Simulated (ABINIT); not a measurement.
The system is WO3.

```
W O
1.0
     5.30310    0.00000    0.00000
     0.00000    5.30310    0.00000
     0.00000    0.00000    3.93480
W O
2 6
Cartesian
  0.0000 2.6515 0.2613
  2.6515 0.0000 3.6735
  0.0000 2.6515 1.9910
  2.6515 0.0000 1.9438
  1.3258 1.3258 0.0000
  3.9773 1.3258 0.0000
  3.9773 3.9773 0.0000
  1.3258 3.9773 0.0000
```

- Program: ABINIT 10.8.3 (patched build)
- Task: relaxation of cell and atoms
- Functional: LDA
- Potentials or basis: JTH PAW LDA v2.0
- Cutoff: 626 eV
- k mesh: 3 × 3 × 4
- Occupations: fermi-dirac, width 0.05 eV
- Spin: no spin polarisation

At the start: pressure -2.0 GPa; volume 13.83 Å³/atom.

Q: Where does the relaxation end?

A: Over 7 steps the energy falls by 4.5 meV/atom and the volume is 13.57 Å³/atom (-1.9 %); space group P4/nmm (No. 129, to 0.05 Å).

The path:
```tsv
step	energy change (eV)	largest force (eV/Å)	pressure (GPa)	volume (Å³)
1	0.0000	0.6925	-1.99	110.66
2	-0.0198	0.2170	-1.29	109.98
3	-0.0253	0.2039	-0.13	109.31
4	-0.0302	0.1686	0.54	108.78
5	-0.0347	0.0654	0.73	108.33
6	-0.0357	0.0227	0.29	108.43
7	-0.0358	0.0135	0.00	108.56
```

Final structure:
```
W O
1.0
     5.28548    0.00000    0.00000
     0.00000    5.28548    0.00000
     0.00000    0.00000    3.88604
W O
2 6
Direct
  0.00000 0.50000 0.06321
  0.50000 0.00000 0.93679
  0.00000 0.50000 0.51414
  0.50000 0.00000 0.48586
  0.25000 0.25000 0.00000
  0.75000 0.25000 0.00000
  0.75000 0.75000 0.00000
  0.25000 0.75000 0.00000
```

Caveat: the atomic spheres overlap.

Time and hardware: the LDA cell relaxation behind this (8 atoms in its input) needed 4.4 min of wall time on one thread of AMD EPYC 9R45 (Zen 5). The command was `abinit run.abi > log 2>&1`. The host was shared with other jobs, which can slow a run.
